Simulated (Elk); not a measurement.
ZnS:

```
CELL_PARAMETERS angstrom
0.00000 2.70200 2.70200
2.70200 0.00000 2.70200
2.70200 2.70200 0.00000
ATOMIC_POSITIONS crystal
Zn 0.75000 0.75000 0.75000
S 0.00000 0.00000 0.00000
```

Base run:

```yaml
Program: Elk 11.2.3 (patched build)
Functional: LDA
Potentials_or_basis: APW+lo
rgkmax: 8
k_mesh: 9 × 9 × 9
Occupations: fermi-dirac, width 0.05 eV
Spin: no spin polarisation
```

Its results: band gap on the k mesh 1.86 eV, direct.

Problem. The run is repeated on the same cell with these changes: functional from LDA to TB-mBJ. What comes out?

Solution. Band gap on the k mesh 3.75 eV, direct.

Caveats: some core charge leaks from the spheres; this is a model potential without an energy functional, so only levels have meaning (some runs).

Wall times with 2 atoms in the input: LDA band structure, 36 s; TB-mBJ band structure, 3 min. They ran on 4 threads of Intel Xeon at 2.5 GHz (Skylake/Cascade Lake). Each time covers all that its run computed. The hosts were shared with other jobs.
